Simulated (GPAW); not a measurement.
# CdO (P6_3mc) in GPAW: notebook

One crystal, CdO, is run at these levels: PBE; tasks: relaxation of cell and atoms.

Program: GPAW 26.7.0. These are calculated values, not measurements. Logs are shortened: lines on timing, memory, paths and dates and some standing lists are left out, and cuts for length are marked. The log counts tension as positive stress, the text compression.

## Step 1: The structure

It takes space group P6_3mc (No. 186, hexagonal). The conventional cell has a = 3.644 Å, b = 3.644 Å, c = 5.728 Å, α = 90.00°, β = 90.00°, γ = 120.00°. Around Cd (site symmetry 3m) lie 4 O at 2.20 to 2.22 Å. O (site symmetry 3m) is surrounded by 4 Cd at 2.20 to 2.22 Å.

Measurements of this composition are mostly on another form, of space group No. 225.

## Step 2: Relaxation of cell and atoms, PBE

run.py

```python
from ase import Atoms
from ase.filters import FrechetCellFilter
from ase.io import write
from ase.optimize import BFGS
from gpaw import GPAW, PW

atoms = Atoms(['Cd', 'Cd', 'O', 'O'],
              cell=[[3.6438946123, 0.0, 0.0],
                    [-1.8219473062, 3.155705303, 0.0],
                    [0.0, 0.0, 5.72849411]],
              scaled_positions=[[0.3333333333, 0.6666666667, 0.99866152],
                                [0.6666666667, 0.3333333333, 0.49866152],
                                [0.3333333333, 0.6666666667, 0.38623848],
                                [0.6666666667, 0.3333333333, 0.88623848]],
              pbc=True)

calc = GPAW(mode=PW(800),
            xc='PBE',
            kpts={'size': (5, 5, 3), 'gamma': True},
            occupations={'name': 'fermi-dirac', 'width': 0.05},
            nbands=31,
            convergence={'density': 1e-05, 'forces': 0.0001},
            maxiter=150,
            txt='gpaw.txt')
atoms.calc = calc
opt = BFGS(FrechetCellFilter(atoms), trajectory='relax.traj', logfile='-')
done = opt.run(fmax=0.02, steps=60)
calc.write('gs.gpw')
write('result.traj', atoms)
print('Converged:', done)
print('Cell:', atoms.cell.cellpar().round(4))
print('Volume:', round(atoms.get_volume(), 4))
print(atoms.get_scaled_positions().round(5))
```

Potentials or basis: GPAW PAW data sets (gpaw-data 1.2.1), pw.

The run is started by

```console
$ OMP_NUM_THREADS=1 python run.py
```

gpaw.txt:

```text
__  _  _
 | _ |_)|_||  |
 |__||  | ||/\| - 26.7.0

Input parameters:
  mode=PW(ecut=800.0),
  convergence={'density': 1e-05, 'forces': 0.0001},
  kpts=MonkhorstPack(size=(5, 5, 3), gamma=True),
  maxiter=150,
  nbands=31,
  occupations=Occupations(name='fermi-dirac', width=0.05),
  xc=XC(name='PBE')

Diagonalizing LCAO Hamiltonian
Converting LCAO to pw mode

        Cd
           O

        O  Cd

Atoms  # Å, Bohr magnetons
|   | symbol |         x |        y |        z |    initial magnetic moments |
|---|--------|-----------|----------|----------|-----------------------------|
| 0 |     Cd | -0.000000 | 2.103804 | 5.720827 | ( 0.0000,  0.0000,  0.0000) |
| 1 |     Cd |  1.821947 | 1.051902 | 2.856580 | ( 0.0000,  0.0000,  0.0000) |
| 2 |      O | -0.000000 | 2.103804 | 2.212565 | ( 0.0000,  0.0000,  0.0000) |
| 3 |      O |  1.821947 | 1.051902 | 5.076812 | ( 0.0000,  0.0000,  0.0000) |

Unit cell  # Å
| periodic |         x |        y |        z |  lengths |     angles |
|----------|-----------|----------|----------|----------|------------|
|      yes |  3.643895 | 0.000000 | 0.000000 | 3.643895 |  90.000000 |
|      yes | -1.821947 | 3.155705 | 0.000000 | 3.643895 |  90.000000 |
|      yes |  0.000000 | 0.000000 | 5.728494 | 5.728494 | 120.000000 |

Number of symmetries: 6
Symmetry operations  # r_c * U_cc + t_c -> r_c
|   | kind |            matrix            |
|---|------|------------------------------|
| 0 |  σ   |  1, 1, 0,  0,-1, 0,  0, 0, 1 |
| 1 |  E   |  1, 0, 0,  0, 1, 0,  0, 0, 1 |
| 2 |  C3  |  0, 1, 0, -1,-1, 0,  0, 0, 1 |
| 3 |  σ   |  0,-1, 0, -1, 0, 0,  0, 0, 1 |
| 4 |  σ   | -1, 0, 0,  1, 1, 0,  0, 0, 1 |
| 5 |  C3  | -1,-1, 0,  1, 0, 0,  0, 0, 1 |

BZ-sampling:
  Number of BZ points: 75
  Number of IBZ points: 12
[... 130 lines left out ...]
SCF iterations
|iter     | |      energy | eigst |  dens |force |
|---------|-|-------------|-------|-------|------|
|iter:   1| |  -20.252868 | -0.39 |       |      |
|iter:   2| |  -19.017204 | -1.89 | -0.92 |      |
|iter:   3| |  -16.368581 | -0.71 | -0.98 |      |
|iter:   4| |  -16.333861 | -2.94 | -1.51 |      |
|iter:   5| |  -16.323440 | -3.26 | -1.73 |      |
|iter:   6| |  -16.323419c| -4.88 | -2.86 |      |
|iter:   7| |  -16.323471c| -5.77 | -3.20 |      |
|iter:   8| |  -16.323466c| -6.67 | -3.98 |      |
|iter:   9| |  -16.323466c| -7.77c| -4.38 |      |
|iter:  10| |  -16.323466c| -7.76c| -4.81 |      |
|iter:  11| |  -16.323466c| -8.42c| -5.27c|      |
|iter:  12| |  -16.323466c| -9.33c| -6.14c|-3.99 |
|iter:  13| |  -16.323466c|-10.10c| -6.60c|-4.61c|

Converged in 13 steps
Energy contributions relative to reference atoms: (reference = -308427.941275)

Energy contributions:
  Kinetic:          52.455044
  Coulomb:         -47.728620
  Zero:              0.434176
  External:          0.000000
  Xc:              -21.482467
  Entropy:          -0.003200
  Spinorbit:         0.000000
  ----------------------------
  Free energy:     -16.325066
  Extrapolated:    -16.323466

dipole moment: (-0.000008, -0.000014, 19.882011)  # |e|*Ang

Fermi level: 3.784
Eigenvalues  # (at kpt = [0.000, 0.000, 0.000])
| band index |      eig [eV] | occ [0-2] |
|------------|---------------|-----------|
|          0 |       -13.064 |     2.000 |
|        ... |               |           |
|         11 |        -2.002 |     2.000 |
|         12 |        -0.183 |     2.000 |
|         13 |         3.116 |     2.000 |
|         14 |         3.116 |     2.000 |
|         15 |         3.540 |     1.985 |
|         16 |         3.669 |     1.817 |
[... 16 lines left out ...]
Stress tensor  # eV/Ang^3
|         x |         y |         z |
|-----------|-----------|-----------|
| -0.013035 | -0.000000 |  0.000000 |
| -0.000000 | -0.013035 |  0.000000 |
|  0.000000 |  0.000000 | -0.013130 |

Forces  # eV/Ang
|        x |        y |        z |
|----------|----------|----------|
|  0.00000 | -0.00000 | -0.00678 |  # Cd   0
| -0.00000 |  0.00000 | -0.00678 |  # Cd   1
|  0.00000 |  0.00000 |  0.00674 |  # O    2
|  0.00000 | -0.00000 |  0.00675 |  # O    3

Interpolating wave functions to new cell

        Cd
           O

        O  Cd

Atoms  # Å, Bohr magnetons
|   | symbol |         x |        y |        z |    initial magnetic moments |
|---|--------|-----------|----------|----------|-----------------------------|
| 0 |     Cd | -0.000000 | 2.105417 | 5.725149 | ( 0.0000,  0.0000,  0.0000) |
| 1 |     Cd |  1.823345 | 1.052709 | 2.858690 | ( 0.0000,  0.0000,  0.0000) |
| 2 |      O | -0.000000 | 2.105417 | 2.214371 | ( 0.0000,  0.0000,  0.0000) |
| 3 |      O |  1.823345 | 1.052709 | 5.080830 | ( 0.0000,  0.0000,  0.0000) |

Unit cell  # Å
| periodic |         x |        y |        z |  lengths |     angles |
|----------|-----------|----------|----------|----------|------------|
|      yes |  3.646689 | 0.000000 | 0.000000 | 3.646689 |  90.000000 |
|      yes | -1.823345 | 3.158126 | 0.000000 | 3.646689 |  90.000000 |
|      yes |  0.000000 | 0.000000 | 5.732920 | 5.732920 | 120.000000 |

Number of symmetries: 6
Symmetry operations  # r_c * U_cc + t_c -> r_c
|   | kind |            matrix            |
|---|------|------------------------------|
| 0 |  σ   |  1, 1, 0,  0,-1, 0,  0, 0, 1 |
| 1 |  E   |  1, 0, 0,  0, 1, 0,  0, 0, 1 |
| 2 |  C3  |  0, 1, 0, -1,-1, 0,  0, 0, 1 |
| 3 |  σ   |  0,-1, 0, -1, 0, 0,  0, 0, 1 |
| 4 |  σ   | -1, 0, 0,  1, 1, 0,  0, 0, 1 |
| 5 |  C3  | -1,-1, 0,  1, 0, 0,  0, 0, 1 |

BZ-sampling:
  Number of BZ points: 75
  Number of IBZ points: 12
[... 122 lines left out ...]
convergence criteria:
- Maximum integral of absolute [dens]ity change: 1e-05 electrons / valence electron
- Maximum change in the atomic [forces] across last 2 cycles: 0.0001 eV/Ang OR
Maximum error relative to the maximum force is below inf
- Maximum [total energy] change in last 3 cyles: 0.0005 eV / valence electron
- Maximum integral of absolute [eigenst]ate change: 4e-08 eV^2 / valence electron
maximum number of iterations: 150

SCF iterations
|iter     | |      energy | eigst |  dens |force |
|---------|-|-------------|-------|-------|------|
|iter:   1| |  -16.325415 | -3.30 |       |      |
|iter:   2| |  -16.325255 | -5.72 | -2.67 |      |
|iter:   3| |  -16.325203c| -4.80 | -2.73 |      |
|iter:   4| |  -16.325364c| -6.04 | -3.38 |      |
|iter:   5| |  -16.325420c| -6.78 | -3.66 |      |
|iter:   6| |  -16.325429c| -7.17 | -4.05 |      |
|iter:   7| |  -16.325429c| -8.27c| -5.17c|      |
|iter:   8| |  -16.325429c| -8.85c| -5.75c|-3.82 |
|iter:   9| |  -16.325429c| -9.40c| -6.53c|-4.16c|

Converged in 9 steps
Energy contributions relative to reference atoms: (reference = -308427.941275)

Energy contributions:
  Kinetic:          52.090974
  Coulomb:         -47.433874
  Zero:              0.435054
  External:          0.000000
  Xc:              -21.415979
  Entropy:          -0.003212
  Spinorbit:         0.000000
  ----------------------------
  Free energy:     -16.327035
  Extrapolated:    -16.325429

dipole moment: (-0.000007, -0.000015, 19.891644)  # |e|*Ang

Fermi level: 3.758
Eigenvalues  # (at kpt = [0.000, 0.000, 0.000])
| band index |      eig [eV] | occ [0-2] |
|------------|---------------|-----------|
|          0 |       -13.075 |     2.000 |
|        ... |               |           |
|         11 |        -2.027 |     2.000 |
|         12 |        -0.195 |     2.000 |
|         13 |         3.093 |     2.000 |
|         14 |         3.093 |     2.000 |
|         15 |         3.515 |     1.985 |
|         16 |         3.644 |     1.815 |
[... 16 lines left out ...]
Stress tensor  # eV/Ang^3
|         x |         y |         z |
|-----------|-----------|-----------|
| -0.011541 | -0.000000 | -0.000000 |
| -0.000000 | -0.011541 | -0.000000 |
| -0.000000 |  0.000000 | -0.011668 |

Forces  # eV/Ang
|        x |        y |        z |
|----------|----------|----------|
|  0.00000 |  0.00000 | -0.00486 |  # Cd   0
| -0.00000 |  0.00000 | -0.00486 |  # Cd   1
| -0.00000 | -0.00000 |  0.00483 |  # O    2
| -0.00000 |  0.00000 |  0.00482 |  # O    3

Interpolating wave functions to new cell

        Cd
           O

        O  Cd

Atoms  # Å, Bohr magnetons
|   | symbol |         x |        y |        z |    initial magnetic moments |
|---|--------|-----------|----------|----------|-----------------------------|
| 0 |     Cd | -0.000000 | 2.118286 | 5.759904 | ( 0.0000,  0.0000,  0.0000) |
| 1 |     Cd |  1.834490 | 1.059143 | 2.875729 | ( 0.0000,  0.0000,  0.0000) |
| 2 |      O | -0.000000 | 2.118286 | 2.228677 | ( 0.0000,  0.0000,  0.0000) |
| 3 |      O |  1.834490 | 1.059143 | 5.112851 | ( 0.0000,  0.0000,  0.0000) |

Unit cell  # Å
| periodic |         x |        y |         z |  lengths |     angles |
|----------|-----------|----------|-----------|----------|------------|
|      yes |  3.668979 | 0.000000 |  0.000000 | 3.668979 |  90.000000 |
|      yes | -1.834490 | 3.177429 | -0.000000 | 3.668979 |  90.000000 |
|      yes |  0.000000 | 0.000000 |  5.768348 | 5.768348 | 120.000000 |

Number of symmetries: 6
Symmetry operations  # r_c * U_cc + t_c -> r_c
|   | kind |            matrix            |
|---|------|------------------------------|
| 0 |  σ   |  1, 1, 0,  0,-1, 0,  0, 0, 1 |
| 1 |  E   |  1, 0, 0,  0, 1, 0,  0, 0, 1 |
| 2 |  C3  |  0, 1, 0, -1,-1, 0,  0, 0, 1 |
| 3 |  σ   |  0,-1, 0, -1, 0, 0,  0, 0, 1 |
| 4 |  σ   | -1, 0, 0,  1, 1, 0,  0, 0, 1 |
| 5 |  C3  | -1,-1, 0,  1, 0, 0,  0, 0, 1 |

BZ-sampling:
  Number of BZ points: 75
  Number of IBZ points: 12
[... 130 lines left out ...]
SCF iterations
|iter     | |      energy | eigst |  dens |force |
|---------|-|-------------|-------|-------|------|
|iter:   1| |  -16.389260 | -1.55 |       |      |
|iter:   2| |  -16.372835 | -3.94 | -1.77 |      |
|iter:   3| |  -16.332741 | -3.04 | -1.84 |      |
|iter:   4| |  -16.332790 | -4.22 | -2.57 |      |
|iter:   5| |  -16.333132c| -5.08 | -2.90 |      |
|iter:   6| |  -16.333212c| -5.53 | -3.26 |      |
|iter:   7| |  -16.333213c| -7.26 | -4.37 |      |
|iter:   8| |  -16.333213c| -7.82c| -4.89 |      |
|iter:   9| |  -16.333213c| -8.35c| -5.63c|      |
|iter:  10| |  -16.333213c| -9.01c| -5.92c|-4.24c|

Converged in 10 steps
Energy contributions relative to reference atoms: (reference = -308427.941275)

Energy contributions:
  Kinetic:          49.268775
  Coulomb:         -45.147653
  Zero:              0.441715
  External:          0.000000
  Xc:              -20.894397
  Entropy:          -0.003307
  Spinorbit:         0.000000
  ----------------------------
  Free energy:     -16.334867
  Extrapolated:    -16.333213

dipole moment: (-0.000009, -0.000014, 19.970553)  # |e|*Ang

Fermi level: 3.558
Eigenvalues  # (at kpt = [0.000, 0.000, 0.000])
| band index |      eig [eV] | occ [0-2] |
|------------|---------------|-----------|
|          0 |       -13.164 |     2.000 |
|        ... |               |           |
|         11 |        -2.224 |     2.000 |
|         12 |        -0.290 |     2.000 |
|         13 |         2.913 |     2.000 |
|         14 |         2.913 |     2.000 |
|         15 |         3.320 |     1.983 |
|         16 |         3.449 |     1.796 |
[... 16 lines left out ...]
Stress tensor  # eV/Ang^3
|         x |         y |         z |
|-----------|-----------|-----------|
| -0.000169 | -0.000000 |  0.000000 |
| -0.000000 | -0.000169 |  0.000000 |
|  0.000000 |  0.000000 | -0.000630 |

Forces  # eV/Ang
|        x |        y |        z |
|----------|----------|----------|
| -0.00000 |  0.00000 |  0.00828 |  # Cd   0
|  0.00000 |  0.00000 |  0.00830 |  # Cd   1
|  0.00000 | -0.00000 | -0.00828 |  # O    2
| -0.00000 |  0.00000 | -0.00829 |  # O    3

# Writing to gs.gpw (mode='')
```

Run time: 66 s. Hardware: 1 thread of Arm Neoverse V2, shared host; peak memory 0.22 GiB.

What came out:

```
Free energy                            : -16.3349 eV
Relaxed volume                         : 16.81 Å³/atom
Relaxed cell                           : a = 3.669 Å, b = 3.669 Å, c = 5.768 Å, α = 90.00°, β = 90.00°, γ = 120.00°
Space group after relaxing (to 0.05 Å) : P6_3mc (No. 186)
Energy gained by relaxing              : 2.4 meV/atom
Ionic steps                            : 3
Pressure after relaxing                : 0.1 GPa
Largest force after relaxing           : 0.008 eV/Å
Band gap on the k mesh                 : none (metal or under the smearing width)
```

Forces in eV/Å, atoms in the order of the input:
```
Cd   0.000  0.000  0.008
Cd   0.000  0.000  0.008
O    0.000  0.000 -0.008
O    0.000  0.000 -0.008
```

The path:
```csv
step,energy change (eV),largest force (eV/Å),pressure (GPa),volume (Å³)
1,0.0000,0.0068,2.09,65.87
2,-0.0020,0.0049,1.86,66.02
3,-0.0097,0.0083,0.05,67.25
```

Final structure:
```yaml
crystal:
  lattice:
    - [3.66898, 0.00000, 0.00000]
    - [-1.83449, 3.17743, 0.00000]
    - [0.00000, 0.00000, 5.76835]
  atoms:
    - { symbol: Cd, position: [0.33333, 0.66667, 0.99854] }
    - { symbol: Cd, position: [0.66667, 0.33333, 0.49854] }
    - { symbol: O, position: [0.33333, 0.66667, 0.38636] }
    - { symbol: O, position: [0.66667, 0.33333, 0.88636] }
```

Levels at points of the mesh, in eV from the Fermi level:
```tsv
k point	band 16	band 17	band 18	band 19	band 20	band 21
(0.00, 0.00, 0.00)	-0.24	-0.11	-0.03	-0.03	3.94	6.59
```

Caveat: the k mesh is coarse (spacing up to 0.40 Å⁻¹), so the values aren't converged; the real-space grid changes only in steps as the cell moves.

## Step 3: Relaxation of cell and atoms, PBE, target pressure 2 GPa, at which the enthalpy is minimised

run.py: that of step 2 with these lines changed.

```diff
@@ -4,2 +4,3 @@
 from ase.optimize import BFGS
+from ase.units import GPa
 from gpaw import GPAW, PW
@@ -25,3 +26,3 @@
 atoms.calc = calc
-opt = BFGS(FrechetCellFilter(atoms), trajectory='relax.traj', logfile='-')
+opt = BFGS(FrechetCellFilter(atoms, scalar_pressure=2 * GPa), trajectory='relax.traj', logfile='-')
 done = opt.run(fmax=0.02, steps=60)
```

Potentials or basis: GPAW PAW data sets (gpaw-data 1.2.1), pw.

The run is started by

```console
$ OMP_NUM_THREADS=1 python run.py
```

It took 28 s on 1 thread of Arm Neoverse V2, shared host; peak memory 0.2 GiB.

It converged, with:

```
Free energy                  : -16.3251 eV
Pressure after relaxing      : 2.1 GPa
Largest force after relaxing : 0.007 eV/Å
Band gap on the k mesh       : none (metal or under the smearing width)
```

Forces on the atoms (eV/Å):
```
Cd   0.000  0.000 -0.007
Cd   0.000  0.000 -0.007
O    0.000  0.000  0.007
O    0.000  0.000  0.007
```

Final structure:
```yaml
crystal:
  lattice:
    - [3.64389, 0.00000, 0.00000]
    - [-1.82195, 3.15571, 0.00000]
    - [0.00000, 0.00000, 5.72849]
  atoms:
    - { symbol: Cd, position: [0.33333, 0.66667, 0.99866] }
    - { symbol: Cd, position: [0.66667, 0.33333, 0.49866] }
    - { symbol: O, position: [0.33333, 0.66667, 0.38624] }
    - { symbol: O, position: [0.66667, 0.33333, 0.88624] }
```

Levels at points of the mesh, in eV from the Fermi level:
| k point | band 15 | band 16 | band 17 | band 18 | band 19 | band 20 | band 21 | band 22 |
| --- | --- | --- | --- | --- | --- | --- | --- | --- |
| (0.00, 0.00, 0.00) | -0.67 | -0.24 | -0.11 | -0.02 | -0.02 | 4.00 | 6.64 | 11.63 |

Caveat: the k mesh is coarse (spacing up to 0.40 Å⁻¹), so the values aren't converged; the relaxation stopped at its first step, so nothing moved; the real-space grid changes only in steps as the cell moves.

(Part 1 of 2 ends here.)
